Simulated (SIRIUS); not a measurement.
A run of SIRIUS 7.10.0 is set up as follows.

sirius.json

```json
{
  "control": {
    "processing_unit": "cpu",
    "verbosity": 2,
    "num_bands_to_print": 23,
    "print_forces": true,
    "print_stress": true
  },
  "parameters": {
    "electronic_structure_method": "pseudopotential",
    "xc_functionals": ["XC_GGA_X_PBE", "XC_GGA_C_PBE"],
    "gk_cutoff": 9.1,
    "pw_cutoff": 18.2,
    "ngridk": [8, 8, 7],
    "shiftk": [0, 0, 0],
    "smearing": "fermi_dirac",
    "smearing_width": 0.0018374661,
    "num_bands": 23,
    "num_mag_dims": 0,
    "num_dft_iter": 100,
    "energy_tol": 1e-08,
    "density_tol": 1e-06
  },
  "iterative_solver": {
    "type": "davidson",
    "min_tolerance": 1e-09,
    "tolerance_scale": [0.1, 0.25]
  },
  "mixer": {
    "type": "anderson",
    "beta": 0.7,
    "max_history": 8
  },
  "settings": {
    "tol_ne": 1e-10,
    "pseudo_grid_cutoff": 6.5
  },
  "unit_cell": {
    "lattice_vectors": [
      [6.997607437178, 0.0, 0.0],
      [-3.498803718589, 6.060105806385, 0.0],
      [0.0, 0.0, 6.98104703658]
    ],
    "atom_coordinate_units": "lattice",
    "atom_types": ["Te", "Nb"],
    "atom_files": {
      "Nb": "Nb.json",
      "Te": "Te.json"
    },
    "atoms": {
      "Te": [
        [0.665362, 0.329518, -0.005636]
      ],
      "Nb": [
        [0.000673, -0.002715, 0.506854]
      ]
    }
  }
}
```

Potentials or basis: PseudoDojo 0.4.1 PBE standard (scalar relativistic).

Launch:

```bash
$ upf_to_json Nb.upf
$ upf_to_json Te.upf
$ OMP_NUM_THREADS=1 sirius.scf --input=sirius.json --output=out.json --task=0
```

Q: Estimate the pressure.

A: -0.1 GPa.

Q: What does it give for the band gap on the k mesh?

A: None (metal or under the smearing width).

Forces on the atoms (eV/Å):
```
Te   0.051  0.034  0.451
Nb  -0.051 -0.034 -0.451
```

Spin-orbit coupling is left out, which matters for the levels of Te.

The PBE single point behind this (2 atoms in its input) needed 7.5 min (wall time) on one thread of Arm Neoverse V1. The host was shared with other jobs, which can slow a run.
